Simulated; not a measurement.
# AlAs (F-43m): settings compared

The runs below take AlAs through band structure, with BLYP, r2SCAN.

All numbers are computed with an electronic-structure code; they aren't measurements. Logs are shortened: lines on timing, memory, paths and dates and some standing lists are left out, and cuts for length are marked.

### Step 1. The crystal as given

The structure is cubic, space group F-43m (No. 216). The conventional cell has a = 5.661 Å, b = 5.661 Å, c = 5.661 Å, α = 90.00°, β = 90.00°, γ = 90.00°. As (site symmetry -43m) has 4 Al at 2.45 Å as nearest neighbours. Around Al (site symmetry -43m) lie 4 As at 2.45 Å.

### Step 2. Band structure, BLYP

input.yaml

```yaml
crystal:
  lattice:
    - [0.0, 2.8304, 2.8304]
    - [2.8304, 0.0, 2.8304]
    - [2.8304, 2.8304, 0.0]
  atoms:
    - { symbol: As, position: [0.75, 0.75, 0.75] }
    - { symbol: Al, position: [0.0, 0.0, 0.0] }
hamiltonian:
  xc: blyp
  pseudopotentials: { kind: paw }
kpoints:
  mp_grid: { grid: [8, 8, 8] }
  band_path:
    path:
      - [[0.0, 0.0, 0.0], [0.5, 0.0, 0.5], [0.5, 0.25, 0.75], [0.375, 0.375, 0.75], [0.0, 0.0, 0.0], [0.5, 0.5, 0.5], [0.625, 0.25, 0.625], [0.5, 0.25, 0.75], [0.5, 0.5, 0.5], [0.375, 0.375, 0.75]]
      - [[0.625, 0.25, 0.625], [0.5, 0.0, 0.5]]
    npoints: 14
scf:
  occupations: { method: fermi_dirac, width: 0.05 }
  n_extra_bands: 6
output:
  forces: true
  stress: true
  eigenvalues: true
  fatbands: false
  write_density: true
  write_potential: true
  elf: true
  volumetric_format: npy
```

Potentials or basis: built-in PAW.

Started as:

```
> dft run input.yaml --threads 2 --pin off --max-ram 5632MiB --backend cpu --events-out ev --progress --plain --runs-dir out
```

The log of the run:

```text
Warning: RAYON_NUM_THREADS=2 ignored (pool sized by the plan → 2); use --threads N
scf.n_extra_bands = 6 over 9 filled bands (N_el = 18.0): the run solves 15 bands
Engine: dft, x86_64-unknown-linux-gnu
Pseudopotentials: kind: paw
Pseudopotential: As, paw, valence charge 15, recommended cutoff 420 eV (normal), As.paw
Pseudopotential: Al, paw, valence charge 3, recommended cutoff 420 eV (normal), Al.paw
Functional definition: BLYP
  parameter beta = 0.0042
  parameter a = 0.04918
  parameter b = 0.132
  parameter c = 0.2533
  parameter d = 0.349
  exchange = b88_x(beta = beta)
  correlation = lyp_c(a = a, b = b, c = c, d = d)
Crystal: 2 atoms, lattice volume = 45.350 Å³
Basis set: ecut = 420 eV, 893 PW (Γ), exchange–correlation on 54×54×54 points (8 copies of the dense FFT grid, shifted against one another)
Bands: 15, of which v1, the nominal top of the filled ones, is band 9 counted from 1 (8 counted from 0)
Symmetry: 24 space group operations
Space group: F-43m (ITA 216), of the structure as read, at distance tolerance 3.6e-5 Å
k-points: 29 of 512 (time reversal used)
Non-local potential: As, projectors of the file, l = 0: 2, l = 1: 2, l = 2: 3, l = 3: 1
Non-local potential: Al, projectors of the file, l = 0: 2, l = 1: 2, l = 2: 1
PAW form: soft (Blöchl's): semilocal exchange-correlation on the pseudo side does not see the compensation charge
PAW frozen core: As, regenerated for the run's functional, and the local potential with it (the file was generated under x = pbe(κ = 0.804, μ = 0.2195149727645171), c = pbe(β = 0.06672455060314922))
PAW frozen core: Al, regenerated for the run's functional, and the local potential with it (the file was generated under x = pbe(κ = 0.804, μ = 0.2195149727645171), c = pbe(β = 0.06672455060314922))
PAW one-centre angular grid: As, 590 points (default); XC on 64 Gauss nodes
PAW one-centre angular grid: Al, 110 points (default); XC on 64 Gauss nodes
Initial density: superposition of atomic densities (neutral atoms: chi_scale 0, normalization atom), corrected by the library's trained network
Initial wavefunctions: pseudopotential atomic-orbital guess
Functional: x = b88, c = lyp
SCF iter   1: F=—  HF=-5408.641051 eV  |F-HF|=—  |Δ(HF+E_count)|=         —  Δρ=4.97e-3  dr2=1.40e-2  ethr=1.77e-3  ⟨swp⟩=5.7  Hψ=2543  notcnv=0
preconditioner: auto → none  [insulator: Δε(μ)=1.778 eV  Ē_g=11.560 eV  σ=0.050 eV  W_gap=1.00  n_scr=14 (ndim 8)  ℏωp=15.6 eV  f_vac=0.006  D(μ)=0.00/eV (n_scr^D=0)  ε∞_Penn≈2.8]
SCF iter   2: F=—  HF=-5408.635815 eV  |F-HF|=—  |Δ(HF+E_count)|=   5.24e-3  Δρ=1.63e-3  dr2=1.09e-3  ethr=7.80e-5  ⟨swp⟩=2.7  Hψ=884  notcnv=0  defer=43
SCF iter   3: F=—  HF=-5408.635292 eV  |F-HF|=—  |Δ(HF+E_count)|=   5.23e-4  Δρ=5.50e-4  dr2=1.40e-4  ethr=6.08e-6  ⟨swp⟩=2.0  Hψ=653  notcnv=0  defer=43
SCF iter   4: F=—  HF=-5408.635233 eV  |F-HF|=—  |Δ(HF+E_count)|=   5.98e-5  Δρ=1.38e-4  dr2=4.16e-6  ethr=7.79e-7  ⟨swp⟩=2.0  Hψ=653  notcnv=0  defer=43
SCF iter   5: F=—  HF=-5408.635251 eV  |F-HF|=—  |Δ(HF+E_count)|=   1.83e-5  Δρ=2.21e-5  dr2=1.93e-7  ethr=2.31e-8  ⟨swp⟩=2.0  Hψ=653  notcnv=0  defer=43
SCF iter   6: F=-5408.635251 eV  HF=-5408.635251 eV  |F-HF|=2.29e-9  |Δ(HF+E_count)|=   2.62e-8  Δρ=2.43e-6  dr2=1.10e-9  ethr=5.56e-10  ⟨swp⟩=11.5  Hψ=2991  notcnv=0
SCF 1 converged in 6 iterations: F = -5408.635251 eV  dr2 = 1.10e-9
NSCF: frozen V_eff on 142 k-points
SCF converged after 6 iterations
Free energy (F): -5408.635251 eV
Harris-Foulkes:  -5408.635251 eV  (|F-HF|=2.29e-9)
Internal energy: -5408.635251 eV  (E = F + TS)
E sigma→0 (E₀):  -5408.635251 eV
Fermi energy:    7.620599 eV
--- Per-component energies (eV) ---
  E_band       = -258.438140
  E_kinetic    = 128.069743
  E_local      = -2116.445949  (includes V_loc(G=0)·N_el)
  E_nonlocal   = -661.829821
  E_hartree    = 1134.938315
  E_xc         = -117.334350
  E_vxc        = -105.748708  (∫ρ·V_xc dr)
  E_paw        = -2319.904823  (= ΣΔE_a)
  E_vpaw       = 227.639583  (= ΣTr[D̂ρ^β])
  E_aug_tail   = 0.000006  (compensation charges beyond the density's cutoff)
  E_ewald      = -1456.336059
  E_core_change = 0.207687  (= ΣΔE_core)
  E_smearing   = -0.000000  (= −TS)
  E_closure    = -0.000000  (closes the sum)
  Σ components = -5408.635251   (vs F -5408.635251, Δ=0.00e0)
--- Forces (eV/Å), atoms counted from 1 ---
  atom   1  As     0.00000000    -0.00000000    -0.00000000
  atom   2  Al    -0.00000000     0.00000000    -0.00000000
  max |Σ_I F_I| component: 1.93e-16 eV/Å
--- Stress (GPa, compression-positive) ---
        4.935752       0.000000      -0.000000
        0.000000       4.935752       0.000000
       -0.000000       0.000000       4.935752
  P = ⅓ Tr σ = 4.9358 GPa (49.358 kbar)
--- Band table (eV; the first three rows and the last of 29) ---
  k-point 0: bands = ["-27.5542", "-27.5542", "-27.5542", "-27.5429", "-27.5429", "-5.0920", "6.7611", "6.7611", "6.7611", "8.8370", "11.1632", "11.1632", "11.1632", "15.8517", "15.9289"]
  k-point 1: bands = ["-27.5541", "-27.5540", "-27.5540", "-27.5429", "-27.5429", "-4.9424", "5.3613", "6.6056", "6.6056", "9.5935", "11.4394", "11.4394", "11.5518", "15.3565", "15.3565"]
  k-point 2: bands = ["-27.5540", "-27.5537", "-27.5537", "-27.5429", "-27.5429", "-4.5286", "3.4321", "6.2958", "6.2958", "9.4478", "11.7907", "11.7907", "13.3003", "15.2523", "15.2523"]
  k-point 28: bands = ["-27.5539", "-27.5534", "-27.5523", "-27.5431", "-27.5424", "-3.1556", "1.7140", "3.6909", "4.0525", "11.2950", "12.4203", "12.5965", "12.9993", "17.4253", "19.1365"]
```

Run time: 6.4 s. Hardware: 2 threads of Intel Xeon at 2.50GHz (Skylake/Cascade Lake), shared host; peak memory 0.36 GiB.

What came out:

| Property | Result |
| --- | --- |
| Free energy | -5408.6353 eV |
| Pressure | 4.9 GPa |
| Band gap on the k mesh | 1.70 eV, indirect (least direct gap 2.08 eV) |
| Band gap along the path | 1.70 eV, indirect (least direct gap 2.08 eV) |

Levels at the corners of the path, in eV from the valence-band top:
```csv
point,band 7,band 8,band 9,band 10,band 11,band 12
Γ,0.00,0.00,0.00,2.08,4.40,4.40
X,-5.37,-2.11,-2.11,1.70,2.44,10.37
W,-5.05,-3.07,-2.71,4.53,5.66,5.84
K,-5.12,-3.29,-1.75,2.45,5.10,8.27
Γ,0.00,0.00,0.00,2.08,4.40,4.40
L,-5.47,-0.81,-0.81,2.22,4.84,4.84
U,-5.12,-3.29,-1.75,2.45,5.10,8.27
W,-5.05,-3.07,-2.71,4.53,5.66,5.84
L,-5.47,-0.81,-0.81,2.22,4.84,4.84
K,-5.12,-3.29,-1.75,2.45,5.10,8.27
U,-5.12,-3.29,-1.75,2.45,5.10,8.27
X,-5.37,-2.11,-2.11,1.70,2.44,10.37
```

Caveat: the PAW data sets come from PBE, with cores solved anew for the run's functional, which leaves a small shift of forces and pressure.

### Step 3. Band structure, r2SCAN

input.yaml, as its differences from that of step 2:

```diff
@@ -9,3 +9,3 @@
 hamiltonian:
-  xc: blyp
+  xc: r2scan
   pseudopotentials: { kind: paw }
@@ -25,6 +25,2 @@
   eigenvalues: true
-  fatbands: false
-  write_density: true
-  write_potential: true
-  elf: true
-  volumetric_format: npy
+  fatbands: true
```

Potentials or basis: built-in PAW.

Started as:

```
> dft run input.yaml --threads 2 --pin off --max-ram 5632MiB --backend cpu --events-out ev --progress --plain --runs-dir out
```

The log of the run:

```text
Warning: RAYON_NUM_THREADS=2 ignored (pool sized by the plan → 2); use --threads N
scf.n_extra_bands = 6 over 9 filled bands (N_el = 18.0): the run solves 15 bands
Engine: dft, x86_64-unknown-linux-gnu
Pseudopotentials: kind: paw
Pseudopotential: As, paw, valence charge 15, recommended cutoff 500 eV (meta_gga), As.paw
Pseudopotential: Al, paw, valence charge 3, recommended cutoff 500 eV (meta_gga), Al.paw
Functional definition: r2SCAN
  parameter k0 = 0.174
  parameter k1 = 0.065
  parameter a1 = 4.9479
  exchange = r2scan_x(k0 = k0, k1 = k1, a1 = a1)
  correlation = r2scan_c
Crystal: 2 atoms, lattice volume = 45.350 Å³
Basis set: ecut = 500 eV, 1139 PW (Γ), exchange–correlation on 120×120×120 points (64 copies of the dense FFT grid, shifted against one another)
Bands: 15, of which v1, the nominal top of the filled ones, is band 9 counted from 1 (8 counted from 0)
Symmetry: 24 space group operations
Space group: F-43m (ITA 216), of the structure as read, at distance tolerance 3.6e-5 Å
k-points: 29 of 512 (time reversal used)
Non-local potential: As, projectors of the file, l = 0: 2, l = 1: 2, l = 2: 3, l = 3: 1
Non-local potential: Al, projectors of the file, l = 0: 2, l = 1: 2, l = 2: 1
PAW form: soft (Blöchl's): semilocal exchange-correlation on the pseudo side does not see the compensation charge
PAW frozen core: As, regenerated for the run's functional (the file was generated under x = pbe(κ = 0.804, μ = 0.2195149727645171), c = pbe(β = 0.06672455060314922))
PAW frozen core: Al, regenerated for the run's functional (the file was generated under x = pbe(κ = 0.804, μ = 0.2195149727645171), c = pbe(β = 0.06672455060314922))
PAW one-centre angular grid: As, 590 points (default); XC on 160 Gauss nodes
PAW one-centre angular grid: Al, 302 points (default); XC on 160 Gauss nodes
Initial density: superposition of atomic densities (neutral atoms: chi_scale 0, normalization atom), corrected by the library's trained network
Initial wavefunctions: pseudopotential atomic-orbital guess
Functional: x = r2scan, c = r2scan; τ floored in thin density (d = 2e-4 eV/Å³)
SCF iter   1: F=—  HF=-5406.221185 eV  |F-HF|=—  |Δ(HF+E_count)|=         —  Δρ=3.15e-3  dr2=8.87e-3  dr2_τ=9.10e-3  ethr=1.77e-3  ⟨swp⟩=5.7  Hψ=2581  notcnv=0
preconditioner: auto → none  [insulator: Δε(μ)=1.796 eV  Ē_g=12.201 eV  σ=0.050 eV  W_gap=1.00  n_scr=14 (ndim 8)  ℏωp=15.6 eV  f_vac=0.006  D(μ)=0.00/eV (n_scr^D=0)  ε∞_Penn≈2.6]
SCF iter   2: F=—  HF=-5406.242528 eV  |F-HF|=—  |Δ(HF+E_count)|=   2.13e-2  Δρ=1.52e-3  dr2=9.62e-4  dr2_τ=2.89e-5  ethr=4.93e-5  ⟨swp⟩=2.0  Hψ=1056  notcnv=0  defer=46
SCF iter   3: F=—  HF=-5406.242518 eV  |F-HF|=—  |Δ(HF+E_count)|=   9.18e-6  Δρ=7.35e-4  dr2=1.82e-4  dr2_τ=3.02e-6  ethr=5.34e-6  ⟨swp⟩=2.6  Hψ=685  notcnv=0  defer=46
SCF iter   4: F=—  HF=-5406.242565 eV  |F-HF|=—  |Δ(HF+E_count)|=   4.69e-5  Δρ=1.11e-4  dr2=3.21e-6  dr2_τ=5.47e-8  ethr=1.01e-6  ⟨swp⟩=2.0  Hψ=489  notcnv=0  defer=46
SCF iter   5: F=—  HF=-5406.242567 eV  |F-HF|=—  |Δ(HF+E_count)|=   1.33e-6  Δρ=1.74e-5  dr2=1.13e-7  dr2_τ=7.98e-10  ethr=1.78e-8  ⟨swp⟩=2.7  Hψ=644  notcnv=0  defer=46
SCF iter   6: F=-5406.242567 eV  HF=-5406.242567 eV  |F-HF|=3.65e-9  |Δ(HF+E_count)|=   6.42e-8  Δρ=3.66e-6  dr2=3.03e-9  dr2_τ=1.23e-10  ethr=5.56e-10  ⟨swp⟩=8.2  Hψ=2109  notcnv=0
SCF 1 converged in 6 iterations: F = -5406.242567 eV  dr2 = 3.03e-9
NSCF: frozen V_eff on 142 k-points
SCF converged after 6 iterations
Free energy (F): -5406.242567 eV
Harris-Foulkes:  -5406.242567 eV  (|F-HF|=3.65e-9)
Internal energy: -5406.242567 eV  (E = F + TS)
E sigma→0 (E₀):  -5406.242567 eV
Fermi energy:    7.064291 eV
--- Per-component energies (eV) ---
  E_band       = -277.094028
  E_kinetic    = 127.118096
  E_local      = -2115.780673  (includes V_loc(G=0)·N_el)
  E_nonlocal   = -660.184444
  E_hartree    = 1133.071514
  E_xc         = -111.362837
  E_vxc        = -115.866919  (∫ρ·V_xc dr)
  E_paw        = -2321.250641  (= ΣΔE_a)
  E_vpaw       = 215.926359  (= ΣTr[D̂ρ^β])
  E_aug_tail   = -0.000007  (compensation charges beyond the density's cutoff)
  E_vtau       = 5.549366  (kinetic-family band-sum trace: ∫τ·v_τ [+ j·A + Jᵃ·Aᵃ] dr)
  E_ewald      = -1456.336059
  E_core_change = -1.517516  (= ΣΔE_core)
  E_smearing   = -0.000000  (= −TS)
  E_closure    = -0.000000  (closes the sum)
  Σ components = -5406.242567   (vs F -5406.242567, Δ=0.00e0)
--- Forces (eV/Å), atoms counted from 1 ---
  atom   1  As     0.00000000    -0.00000000     0.00000000
  atom   2  Al    -0.00000000     0.00000000    -0.00000000
  max |Σ_I F_I| component: 1.97e-16 eV/Å
--- Stress (GPa, compression-positive) ---
        0.701196      -0.000000      -0.000000
       -0.000000       0.701196       0.000000
       -0.000000       0.000000       0.701196
  P = ⅓ Tr σ = 0.7012 GPa (7.012 kbar)
--- Band table (eV; the first three rows and the last of 29) ---
  k-point 0: bands = ["-28.8011", "-28.8011", "-28.8011", "-28.7878", "-28.7878", "-6.1631", "6.1566", "6.1566", "6.1566", "8.8653", "10.8810", "10.8810", "10.8810", "15.7159", "15.7159"]
  k-point 1: bands = ["-28.8010", "-28.8009", "-28.8009", "-28.7878", "-28.7878", "-6.0029", "4.7703", "5.9926", "5.9926", "9.5297", "11.1751", "11.1751", "11.3494", "15.1198", "15.1198"]
  k-point 2: bands = ["-28.8009", "-28.8005", "-28.8005", "-28.7877", "-28.7877", "-5.5587", "2.7463", "5.6655", "5.6655", "9.3037", "11.5282", "11.5282", "13.2342", "15.0380", "15.0380"]
  k-point 28: bands = ["-28.8007", "-28.8001", "-28.7988", "-28.7880", "-28.7872", "-4.0687", "0.9908", "2.8922", "3.2803", "10.8839", "12.3420", "12.4708", "12.7277", "17.6197", "19.2795"]
```

Run time: 14 s. Hardware: 2 threads of Intel Xeon at 2.50GHz (Skylake/Cascade Lake), shared host; peak memory 0.45 GiB.

What came out:

```
Free energy             : -5406.2426 eV
Pressure                : 0.7 GPa
Band gap on the k mesh  : 1.80 eV, indirect (least direct gap 2.71 eV)
Band gap along the path : 1.80 eV, indirect (least direct gap 2.71 eV)
```

Levels at the corners of the path, in eV from the valence-band top:
```tsv
point	band 5	band 6	band 7	band 8	band 9	band 10	band 11	band 12	band 13	band 14
Γ	-34.94	-12.32	0.00	0.00	0.00	2.71	4.72	4.72	4.72	9.56
X	-34.94	-10.26	-5.53	-2.24	-2.24	1.80	2.69	11.20	11.20	12.71
W	-34.94	-10.23	-5.17	-3.26	-2.88	4.73	6.19	6.31	6.57	11.46
K	-34.94	-10.29	-5.26	-3.50	-1.86	2.64	5.45	8.83	9.09	9.42
Γ	-34.94	-12.32	0.00	0.00	0.00	2.71	4.72	4.72	4.72	9.56
L	-34.94	-10.83	-5.69	-0.85	-0.85	2.66	5.12	5.12	8.41	12.08
U	-34.94	-10.29	-5.26	-3.50	-1.86	2.64	5.45	8.83	9.09	9.42
W	-34.94	-10.23	-5.17	-3.26	-2.88	4.73	6.19	6.31	6.57	11.46
L	-34.94	-10.83	-5.69	-0.85	-0.85	2.66	5.12	5.12	8.41	12.08
K	-34.94	-10.29	-5.26	-3.50	-1.86	2.64	5.45	8.83	9.09	9.42
U	-34.94	-10.29	-5.26	-3.50	-1.86	2.64	5.45	8.83	9.09	9.42
X	-34.94	-10.26	-5.53	-2.24	-2.24	1.80	2.69	11.20	11.20	12.71
```

Caveat: the PAW data sets come from PBE, with cores solved anew for the run's functional, which leaves a small shift of forces and pressure.
